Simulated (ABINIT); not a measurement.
# SnSe (Fm-3m) in ABINIT: further runs

The runs below take SnSe through band structure, equation of state, with PBEsol, BLYP, BP86+D3(BJ), BP86+D3.

Program: ABINIT 10.8.3 (patched build). These are calculated values, not measurements. Logs are shortened: lines on timing, memory, paths and dates and some standing lists are left out, and cuts for length are marked. The log counts tension as positive stress, the text compression.

## 1. The crystal as given

The structure is cubic, space group Fm-3m (No. 225). Conventional cell: a = 6.020 Å, b = 6.020 Å, c = 6.020 Å, α = 90.00°, β = 90.00°, γ = 90.00°. Sn (site symmetry m-3m) is surrounded by 6 Se at 3.01 Å. Se (site symmetry m-3m) has 6 Sn at 3.01 Å as nearest neighbours.

Measurements of this composition are mostly on another form, of space group No. 62.

## 2. Band structure, PBEsol, spin-orbit coupling, no magnetisation

run.abi reads:

```
# Datasets: ground state, then fixed potential
ndtset 2

# Pseudopotentials
pp_dirpath "./"
pseudos "Sn.GGA_PBE-JTH_sp.xml, Se.GGA_PBE-JTH.xml"

# Structure
acell 3*1.0
rprim
     0.0000000000     5.6880756351     5.6880756351
     5.6880756351     0.0000000000     5.6880756351
     5.6880756351     5.6880756351     0.0000000000
ntypat 2
znucl 50 34
natom 2
typat 1 2
xred
     0.0000000000     0.0000000000     0.0000000000
     0.5000000000     0.5000000000     0.5000000000

# Plane-wave basis
ecut 15.0
pawecutdg 30.0

# Exchange and correlation
ixc -116133

# Bands and occupations
occopt 3
tsmear 0.05 eV

# Spin
nspinor 2
nspden 1
pawspnorb 1

# SCF cycle
nstep 100

# Output
iomode 3
prtwf 0
prteig 0
prtebands 0
enunit 1
prtden1 1

# Dataset 1
kptopt1 4
ngkpt1 8 8 8
nshiftk1 1
shiftk1 0.0 0.0 0.0
nband1 18
tolvrs1 1.0e-9

# Dataset 2: bands along G-X-W-K-G-L-U-W-L-K
iscf2 -2
getden2 1
nband2 26
nbdbuf2 2
tolwfr2 1.0e-12
kptopt2 -9
ndivsm2 6
prteig2 1
prtvol2 -3
kptbounds2
     0.0000000000     0.0000000000     0.0000000000
     0.5000000000     0.0000000000     0.5000000000
     0.5000000000     0.2500000000     0.7500000000
     0.3750000000     0.3750000000     0.7500000000
     0.0000000000     0.0000000000     0.0000000000
     0.5000000000     0.5000000000     0.5000000000
     0.6250000000     0.2500000000     0.6250000000
     0.5000000000     0.2500000000     0.7500000000
     0.5000000000     0.5000000000     0.5000000000
     0.3750000000     0.3750000000     0.7500000000
```

Potentials or basis: JTH PAW PBE v2.0 sp.

Command:

```
abinit run.abi > log 2>&1
```

run.abo:

```text
.Version 10.8.3 of ABINIT
 DATASET    1 : space group F4 3 2 (#209); Bravais cF (face-center cubic)
================================================================================
 Values of the parameters that define the memory need for DATASET  1.
     intxc =       0    ionmov =       0      iscf =      17    lmnmax =      13
     lnmax =       5     mgfft =      30  mpssoang =       3    mqgrid =    3001
     natom =       2  nloc_mem =       2    nspden =       1   nspinor =       2
    nsppol =       1      nsym =      24    n1xccc =       1    ntypat =       2
    occopt =       3   xclevel =       2
       mpw =        1036          nfft =       27000          nkpt =          32
 PAW method is used; the additional fine FFT grid is defined by:
   mgfftf=        40    nfftf =     64000
================================================================================
================================================================================

 DATASET    2 : space group F4 3 2 (#209); Bravais cF (face-center cubic)
================================================================================
 Values of the parameters that define the memory need for DATASET  2.
     intxc =       0    ionmov =       0      iscf =      -2    lmnmax =      13
     lnmax =       5     mgfft =      30  mpssoang =       3    mqgrid =    3001
     natom =       2  nloc_mem =       2    nspden =       1   nspinor =       2
    nsppol =       1      nsym =      24    n1xccc =       1    ntypat =       2
    occopt =       3   xclevel =       2
       mpw =        1038          nfft =       27000          nkpt =         103
 PAW method is used; the additional fine FFT grid is defined by:
   mgfftf=        40    nfftf =     64000
================================================================================
================================================================================

--------------------------------------------------------------------------------
------------- Echo of variables that govern the present computation ------------
--------------------------------------------------------------------------------
 -outvars: echo values of preprocessed input variables --------
            acell      1.0000000000E+00  1.0000000000E+00  1.0000000000E+00 Bohr
              amu      1.18710000E+02  7.89600000E+01
             ecut      1.50000000E+01 Hartree
           enunit           1
           getden1          0
           getden2          1
             iscf1         17
             iscf2         -2
              ixc     -116133
           jdtset        1    2
           kptopt1          4
           kptopt2         -9
         kptrlatt        8    0    0      0    8    0      0    0    8
          kptrlen1     6.43532297E+01
          kptrlen2     3.00000000E+01
            natom           2
            nband1         18
            nband2         26
           nbdbuf1          0
           nbdbuf2          2
           ndtset           2
           ndivsm1          0
           ndivsm2          6
            ngfft          30      30      30
          ngfftdg          40      40      40
             nkpt1         32
             nkpt2        103
          nspinor           2
            nstep         100
             nsym          24
           ntypat           2
           occopt           3
        pawcpxocc           2
        pawecutdg      3.00000000E+01 Hartree
        pawspnorb           1
         pawxcdev           0
        prtebands           0
           prteig1          0
           prteig2          1
           prtvol1          0
           prtvol2         -3
            prtwf           0
            rprim      0.0000000000E+00  5.6880756351E+00  5.6880756351E+00
                       5.6880756351E+00  0.0000000000E+00  5.6880756351E+00
                       5.6880756351E+00  5.6880756351E+00  0.0000000000E+00
           shiftk1     0.00000000E+00  0.00000000E+00  0.00000000E+00
[... 238 lines left out ...]
         ecut(hartree)=     15.000   => boxcut(ratio)=   2.14147

 Fine grid specifications (used for densities):

 getcut: wavevector=  0.0000  0.0000  0.0000  ngfft=  40  40  40
         ecut(hartree)=     30.000   => boxcut(ratio)=   2.01676
--------------------------------------------------------------------------------

================================================================================
 Non-SCF case, kpt    1 (  0.00000  0.00000  0.00000), residuals and eigenvalues=
  3.43E-13  7.80E-13  4.04E-13  7.20E-13  3.98E-13  9.78E-13  1.40E-13  3.00E-13
  2.05E-13  5.23E-13  3.70E-13  2.35E-13  4.49E-13  3.93E-13  4.00E-13  5.44E-13
  3.90E-13  4.93E-13  2.98E-13  5.97E-13  1.49E-13  4.24E-13  9.28E-13  6.12E-13
  1.49E-08  4.64E-07
 -4.6103E-01 -4.6103E-01 -1.3833E-01 -1.3833E-01 -4.1187E-02 -4.1187E-02
 -2.5262E-02 -2.5262E-02 -2.5262E-02 -2.5262E-02  1.8801E-01  1.8801E-01
  2.1719E-01  2.1719E-01  2.1719E-01  2.1719E-01  2.6199E-01  2.6199E-01
  2.6199E-01  2.6199E-01  2.6343E-01  2.6343E-01  3.4795E-01  3.4795E-01
  3.4795E-01  3.4795E-01
 Non-SCF case, kpt    2 (  0.02941  0.00000  0.02941), residuals and eigenvalues=
[... 1005 lines left out ...]
 -6.4541E-02 -6.4541E-02 -3.5728E-02 -3.5728E-02  1.5662E-01  1.5662E-01
  1.7414E-01  1.7414E-01  2.3787E-01  2.3787E-01  2.5241E-01  2.5241E-01
  3.9934E-01  3.9934E-01  4.0927E-01  4.0927E-01  4.9604E-01  4.9604E-01
  5.3391E-01  5.3391E-01
 Non-SCF case, kpt  103 (  0.37500  0.37500  0.75000), residuals and eigenvalues=
  2.58E-13  4.24E-13  2.52E-13  4.99E-13  2.23E-13  2.69E-13  2.97E-13  5.49E-13
  7.05E-13  8.27E-13  3.31E-13  3.75E-13  2.83E-13  7.50E-13  1.37E-13  2.74E-13
  2.44E-13  9.20E-13  4.01E-13  5.01E-13  4.51E-13  6.92E-13  7.56E-13  6.17E-13
  7.71E-11  4.06E-09
 -4.1766E-01 -4.1766E-01 -2.0936E-01 -2.0936E-01 -1.3843E-01 -1.3843E-01
 -6.8307E-02 -6.8307E-02 -4.2272E-02 -4.2272E-02  1.6411E-01  1.6411E-01
  1.8298E-01  1.8298E-01  2.3985E-01  2.3985E-01  2.4601E-01  2.4601E-01
  4.1047E-01  4.1047E-01  4.1806E-01  4.1806E-01  4.9866E-01  4.9866E-01
  5.2200E-01  5.2200E-01

--- !ResultsGS
iteration_state: {dtset: 2, }
comment   : Summary of ground state results
lattice_vectors:
- [  0.0000000,   5.6880756,   5.6880756, ]
- [  5.6880756,   0.0000000,   5.6880756, ]
- [  5.6880756,   5.6880756,   0.0000000, ]
lattice_lengths: [   8.04415,    8.04415,    8.04415, ]
lattice_angles: [ 60.000,  60.000,  60.000, ] # degrees, (23, 13, 12)
lattice_volume:   3.6806632E+02
convergence: {deltae:  0.000E+00, res2:  0.000E+00, residm:  9.975E-13, diffor:  0.000E+00, }
etotal    :  -1.32304020E+01
entropy   :   0.00000000E+00
fermie    :   5.64256818E-02
cartesian_stress_tensor: null
pressure_GPa: null
xred      :
- [  0.0000E+00,   0.0000E+00,   0.0000E+00, Sn]
- [  5.0000E-01,   5.0000E-01,   5.0000E-01, Se]
cartesian_forces: null
force_length_stats: {min: null, max: null, mean: null, }
...

 Integrated electronic density in atomic spheres:
 ------------------------------------------------
 Atom  Sphere_radius  Integrated_density
    1        2.70162          2.22840274
    2        2.21132          3.86608255

================================================================================

 ----iterations are completed or convergence reached----

 Mean square residual over all n,k,spin=   48.055E-14; max=  99.755E-14
 reduced coordinates (array xred) for    2 atoms
       0.000000000000      0.000000000000      0.000000000000
       0.500000000000      0.500000000000      0.500000000000

 cartesian coordinates (angstrom) at end:
    1      0.00000000000000     0.00000000000000     0.00000000000000
    2      3.00999999794551     3.00999999794551     3.00999999794551
 length scales=  1.000000000000  1.000000000000  1.000000000000 bohr
              =  0.529177210544  0.529177210544  0.529177210544 angstroms
 Eigenvalues (   eV  ) for nkpt= 103  k points:
 kpt#   1, nband= 26, wtk=  1.00000, kpt=  0.0000  0.0000  0.0000 (reduced coord)
 -12.54530  -12.54530   -3.76410   -3.76410   -1.12075   -1.12075   -0.68741   -0.68741
  -0.68741   -0.68741    5.11595    5.11595    5.90996    5.90996    5.90996    5.90996
   7.12915    7.12915    7.12915    7.12915    7.16834    7.16834    9.46816    9.46816
   9.46817    9.46821
 kpt#   2, nband= 26, wtk=  1.00000, kpt=  0.0294  0.0000  0.0294 (reduced coord)
 -12.53701  -12.53701   -3.81357   -3.81357   -1.10922   -1.10922   -0.70363   -0.70363
  -0.64124   -0.64124    5.04396    5.04396    5.77384    5.77384    5.88706    5.88706
   7.06662    7.06662    7.19603    7.19603    7.23452    7.23452    9.47961    9.47961
   9.62142    9.62151
 kpt#   3, nband= 26, wtk=  1.00000, kpt=  0.0588  0.0000  0.0588 (reduced coord)
 -12.51229  -12.51229   -3.94711   -3.94711   -1.10938   -1.10938   -0.75121   -0.75121
  -0.48415   -0.48415    4.76700    4.76700    5.53650    5.53650    5.83646    5.83646
   6.87666    6.87666    7.38533    7.38533    7.44559    7.44559    9.51436    9.51436
   9.90685    9.90929
 kpt#   4, nband= 26, wtk=  1.00000, kpt=  0.0882  0.0000  0.0882 (reduced coord)
 -12.47158  -12.47158   -4.13288   -4.13288   -1.15348   -1.15348   -0.82713   -0.82713
[... 484 lines left out ...]
 -11.40095  -11.40095   -5.98015   -5.98015   -3.39756   -3.39756   -1.63443   -1.63443
  -0.76537   -0.76537    3.99087    3.99087    4.45745    4.45745    6.25272    6.25272
   7.18763    7.18763   10.53361   10.53361   10.97718   10.97718   13.54427   13.54427
  14.70428   14.71845
 kpt# 102, nband= 26, wtk=  1.00000, kpt=  0.3875  0.3875  0.7250 (reduced coord)
 -11.37738  -11.37738   -5.82737   -5.82737   -3.63083   -3.63083   -1.75625   -1.75625
  -0.97221   -0.97221    4.26189    4.26189    4.73863    4.73863    6.47269    6.47269
   6.86834    6.86834   10.86657   10.86657   11.13682   11.13682   13.49781   13.49781
  14.52842   14.52855
 kpt# 103, nband= 26, wtk=  1.00000, kpt=  0.3750  0.3750  0.7500 (reduced coord)
 -11.36509  -11.36509   -5.69689   -5.69689   -3.76685   -3.76685   -1.85874   -1.85874
  -1.15028   -1.15028    4.46576    4.46576    4.97906    4.97906    6.52655    6.52655
   6.69419    6.69419   11.16945   11.16945   11.37608   11.37608   13.56927   13.56927
  14.20431   14.20431

== END DATASET(S) ==============================================================
================================================================================

 -outvars: echo values of variables after computation  --------
            acell      1.0000000000E+00  1.0000000000E+00  1.0000000000E+00 Bohr
           etotal1    -1.3230402031E+01
            fcart1    -0.0000000000E+00 -0.0000000000E+00 -0.0000000000E+00
                      -0.0000000000E+00 -0.0000000000E+00 -0.0000000000E+00
            rprim      0.0000000000E+00  5.6880756351E+00  5.6880756351E+00
                       5.6880756351E+00  0.0000000000E+00  5.6880756351E+00
                       5.6880756351E+00  5.6880756351E+00  0.0000000000E+00
           strten1     7.2041660956E-05  7.2041660956E-05  7.2041660956E-05
                       0.0000000000E+00  0.0000000000E+00  0.0000000000E+00
           xangst      0.0000000000E+00  0.0000000000E+00  0.0000000000E+00
                       3.0099999979E+00  3.0099999979E+00  3.0099999979E+00
             xred      0.0000000000E+00  0.0000000000E+00  0.0000000000E+00
                       5.0000000000E-01  5.0000000000E-01  5.0000000000E-01
 Calculation completed.
```

Wall time 2.1 min (1 thread of Arm Neoverse V2, shared host); peak memory 0.18 GiB.

Results:

| Item | Value |
| --- | --- |
| Free energy | -360.0176 eV |
| Band gap on the k mesh | 0.70 eV, direct |
| Valence electrons inside the program's atomic spheres | Sn 2.23; Se 3.87 |

Levels at the corners of the path, in eV from the valence-band top:
```tsv
point	band 8	band 9	band 10	band 11	band 12	band 13
Γ	-2.00	-2.00	-2.00	3.81	3.81	4.60
X	-3.75	-3.49	-3.49	2.94	2.94	5.08
W	-4.70	-0.78	-0.78	1.46	1.46	4.73
K	-3.17	-2.46	-2.46	3.16	3.16	3.67
Γ	-2.00	-2.00	-2.00	3.81	3.81	4.60
L	-1.81	-0.10	-0.10	0.60	0.60	1.08
U	-3.17	-2.46	-2.46	3.16	3.16	3.67
W	-4.70	-0.78	-0.78	1.46	1.46	4.73
L	-1.81	-0.10	-0.10	0.60	0.60	1.08
K	-3.17	-2.46	-2.46	3.16	3.16	3.67
```

Caveat: the cutoff is too short for stress, so the log's stress isn't used; the PAW data sets were made with another functional, which shifts forces and pressure a little; this set keeps more shells in the core, which shifts pressures and gaps.

## 3. Band structure, BLYP

run.abi reads:

```
ndtset 2

pp_dirpath "./"
pseudos "Sn.GGA_PBE-JTH.xml, Se.GGA_PBE-JTH.xml"

acell 8.044153707 8.044153707 8.044153707
rprim
     0.0000000000     0.7071067812     0.7071067812
     0.7071067812     0.0000000000     0.7071067812
     0.7071067812     0.7071067812     0.0000000000
ntypat 2
znucl 50 34
natom 2
typat 1 2
xcart
     0.0000000000     0.0000000000     0.0000000000
     3.0100000000     3.0100000000     3.0100000000 Angstrom

ecut 408.170794 eV
pawecutdg 30.0

ixc -106131

occopt 3
tsmear 0.00183747

nstep 100

iomode 3
prtwf 0
prteig 0
prtebands 0
enunit 1
prtden1 1
prtvha1 1
prtvclmb1 1
prtpot1 1

kptopt1 1
ngkpt1 8 8 8
nshiftk1 1
shiftk1 0.0 0.0 0.0
nband1 14
tolvrs1 1.0e-9

iscf2 -2
getden2 1
nband2 18
nbdbuf2 2
tolwfr2 1.0e-12
kptopt2 -9
ndivsm2 8
prteig2 1
kptbounds2
     0.0000000000     0.0000000000     0.0000000000
     0.5000000000     0.0000000000     0.5000000000
     0.5000000000     0.2500000000     0.7500000000
     0.3750000000     0.3750000000     0.7500000000
     0.0000000000     0.0000000000     0.0000000000
     0.5000000000     0.5000000000     0.5000000000
     0.6250000000     0.2500000000     0.6250000000
     0.5000000000     0.2500000000     0.7500000000
     0.5000000000     0.5000000000     0.5000000000
     0.3750000000     0.3750000000     0.7500000000
```

Potentials or basis: JTH PAW PBE v2.0.

Command:

```
abinit run.abi > log 2>&1
```

Wall time 56 s (1 thread of Arm Neoverse V2, shared host); peak memory 0.14 GiB.

Results (log left out):

| Item | Value |
| --- | --- |
| Free energy | -2155.4134 eV |
| Band gap on the k mesh | 0.38 eV, direct |
| Valence electrons inside the program's atomic spheres | Sn 11.79; Se 3.93 |

Levels at the corners of the path, in eV from the valence-band top:
```
point  band 8  band 9  band 10  band 11  band 12  band 13
    Γ   -2.35   -2.35    -2.35     4.07     4.07     4.07
    X   -5.52   -3.75    -3.75     3.22     5.09     5.09
    W   -4.77   -4.77    -1.01     1.31     4.70     4.70
    K   -5.12   -3.28    -2.64     3.11     3.39     5.17
    Γ   -2.35   -2.35    -2.35     4.07     4.07     4.07
    L   -2.07   -2.07    -0.06     0.32     1.07     1.07
    U   -5.12   -3.28    -2.64     3.11     3.39     5.17
    W   -4.77   -4.77    -1.01     1.31     4.70     4.70
    L   -2.07   -2.07    -0.06     0.32     1.07     1.07
    K   -5.12   -3.28    -2.64     3.11     3.39     5.17
```

Caveat: the cutoff is too short for stress, so the log's stress isn't used; the PAW data sets were made with another functional, which shifts forces and pressure a little; spin-orbit coupling is left out, which moves the levels of the heavy elements. A k mesh can miss the band edges.

## 4. Equation of state, BP86+D3(BJ)

run.abi reads:

```
ndtset 7
getwfk -1
scalecart1 3*0.9795861087
scalecart2 3*0.9864848297
scalecart3 3*0.9932883884
scalecart4 3*1.0000000000
scalecart5 3*1.0066227096
scalecart6 3*1.0131594038
scalecart7 3*1.0196128224

pp_dirpath "./"
pseudos "Sn.GGA_PBE-JTH.xml, Se.GGA_PBE-JTH.xml"

acell 8.044153707 8.044153707 8.044153707
rprim
     0.0000000000     0.7071067812     0.7071067812
     0.7071067812     0.0000000000     0.7071067812
     0.7071067812     0.7071067812     0.0000000000
ntypat 2
znucl 50 34
natom 2
typat 1 2
xred
     0.0000000000     0.0000000000     0.0000000000
     0.5000000000     0.5000000000     0.5000000000

ecut 15.0
pawecutdg 30.0

kptopt 1
ngkpt 8 8 8
nshiftk 1
shiftk 0.0 0.0 0.0

ixc -106132
vdw_xc 7

nband 14
occopt 3
tsmear 0.05 eV

nstep 100
tolvrs 1.0e-9

iomode 3
prtwf 1
prtden 0
prteig 0
prtebands 0
enunit 1
```

Command:

```
abinit run.abi > log 2>&1
```

Wall time 80 s (1 thread of Arm Neoverse V2, shared host); peak memory 0.14 GiB.

Results (log left out):

```
Equilibrium volume : 25.52 Å³/atom (rough: see the caveat)
Bulk modulus       : 65 GPa (rough)
```

Energy against volume, from the lowest point:
| volume (Å³/atom) | energy (meV/atom) |
| --- | --- |
| 25.635 | 0.00 |
| 26.180 | 3.25 |
| 26.725 | 10.31 |
| 27.271 | 20.68 |
| 27.816 | 33.99 |
| 28.362 | 49.86 |
| 28.907 | 67.47 |

Caveat: the cutoff is too short for stress, so the log's stress isn't used; pressures at fixed basis lie under the slope of the energies; the minimum lies near or beyond the end of the volumes run; the PAW data sets were made with another functional, which shifts forces and pressure a little.

## 5. Equation of state, BP86+D3

run.abi reads:

```
# Datasets: one volume each
ndtset 7
getwfk -1
scalecart1 3*0.9795861087
scalecart2 3*0.9864848297
scalecart3 3*0.9932883884
scalecart4 3*1.0000000000
scalecart5 3*1.0066227096
scalecart6 3*1.0131594038
scalecart7 3*1.0196128224

# Pseudopotentials
pp_dirpath "./"
pseudos "Sn.GGA_PBE-JTH.xml, Se.GGA_PBE-JTH.xml"

# Structure
acell 3*1.0 Angstrom
rprim
     0.0000000000     3.0100000000     3.0100000000
     3.0100000000     0.0000000000     3.0100000000
     3.0100000000     3.0100000000     0.0000000000
ntypat 2
znucl 50 34
natom 2
typat 1 2
xred
     0.0000000000     0.0000000000     0.0000000000
     0.5000000000     0.5000000000     0.5000000000

# Plane-wave basis
ecut 15.0
pawecutdg 30.0

# k points
kptopt 1
ngkpt 8 8 8
nshiftk 1
shiftk 0.0 0.0 0.0

# Exchange and correlation
ixc -106132
vdw_xc 6

# Bands and occupations
nband 14
occopt 3
tsmear 0.05 eV

# SCF cycle
nstep 100
tolvrs 1.0e-9

# Output
iomode 3
prtwf 1
prtden 0
prteig 0
prtebands 0
```

Command:

```
abinit run.abi > log 2>&1
```

Run time: 80 s. Hardware: 1 thread of Arm Neoverse V2, shared host; peak memory 0.14 GiB.

Results (log left out):

```
Equilibrium volume                      : 26.92 Å³/atom
Bulk modulus                            : 50 GPa
Pressure derivative of the bulk modulus : 5.1 (rough: it moves with the points fitted)
```

Energy against volume, from the lowest point:
```
volume (Å³/atom)  energy (meV/atom)
          25.635              10.35
          26.180               3.13
          26.725               0.00
          27.271               0.44
          27.816               4.10
          28.362              10.64
          28.907              19.55
```

Caveat: the cutoff is too short for stress, so the log's stress isn't used; pressures at fixed basis lie under the slope of the energies; the PAW data sets were made with another functional, which shifts forces and pressure a little.

## 6. The runs side by side

```tsv
task	level	potentials or basis	spin	gap on the mesh (eV)
band structure	PBEsol	JTH PAW PBE v2.0 sp	SOC, no magnetisation	0.70
band structure	BLYP	JTH PAW PBE v2.0	off	0.38
equation of state	BP86+D3(BJ)	JTH PAW PBE v2.0	off	-
equation of state	BP86+D3	JTH PAW PBE v2.0	off	-
```

Alike in all rows: cell as given; k mesh 8 × 8 × 8; cutoff (eV) 408; smearing fermi-dirac 0.05 eV.

Caveats: the PAW data sets were made with another functional, which shifts forces and pressure a little; pressures at fixed basis lie under the slope of the energies (some runs); this set keeps more shells in the core, which shifts pressures and gaps (some runs); spin-orbit coupling is left out, which moves the levels of the heavy elements (some runs); the minimum lies near or beyond the end of the volumes run (some runs).

Absolute energies hang on the potentials; compare differences alone.
